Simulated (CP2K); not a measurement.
**K2Te under changes of volume**

One of the cells (45.145 Å³/atom); the others are scaled copies at fixed shape and fractional positions:

```
Te K
1.0
     5.76433    0.00000    0.00000
     2.88217    4.99206    0.00000
     2.88217    1.66402    4.70656
Te K
1 2
Direct
  0.00000 0.00000 0.00000
  0.75000 0.75000 0.75000
  0.25000 0.25000 0.25000
```

```yaml
Program: CP2K 2026.2
Functional: PBEsol
Potentials_or_basis: POTENTIAL_UZH Te GTH-PBE-q6, K GTH-PBE-q9; TZVP-MOLOPT-PBE-GTH basis
Density_cutoff: 6123 eV
k_mesh: 6 × 6 × 6
Occupations: fermi-dirac, width 0.1 eV
Spin: no spin polarisation
```

```csv
volume (Å³/atom),energy over the lowest point (meV/atom),pressure (GPa),gap on the mesh (eV)
42.436,6.69,0.9,2.21
43.339,2.61,0.5,2.16
44.242,0.45,0.2,2.12
45.145,0.00,-0.1,2.07
46.048,?,?,?
46.951,3.57,-0.6,1.99
47.854,7.29,-0.8,1.95
```

Task: What does the run at 46.048 Å³/atom give?

Result: Energy over the lowest point 1.09 meV/atom; pressure -0.3 GPa; gap on the mesh 2.03 eV.

Worked out: A Birch-Murnaghan fit of order 3 (a polynomial in V^(-2/3)) to the other rows has its minimum at 44.94 Å³/atom with B0 = V·E''(V) = 13.9 GPa and B' = 4.4. It gives 1.09 meV/atom at 46.048 Å³/atom, against the run's 1.09, and -dE/dV = -0.3 GPa, against -0.3. A straight line through the other rows of the gap, of slope -2.16 eV per unit of ln V, gives 2.03 eV, against the run's 2.03.

Energies are extrapolated to zero smearing.

Caveats: the potentials were made for another functional, which shifts forces and pressure; spin-orbit coupling is left out, which moves the levels of the heavy elements; the basis of atomic orbitals isn't converged, which shifts pressures, moduli and gaps.

A mesh can miss the band edges.

Run times: 7 timed runs behind this (PBEsol single point; inputs of 3 atoms) took 33 to 45 s of wall time each (median 37 s), on one thread of Intel Xeon Platinum 8488C (Sapphire Rapids). Launch command: `OMP_NUM_THREADS=1 cp2k.psmp -i k2te_eos.inp -o k2te_eos.out`. The hosts were shared with other jobs, which can slow a run.
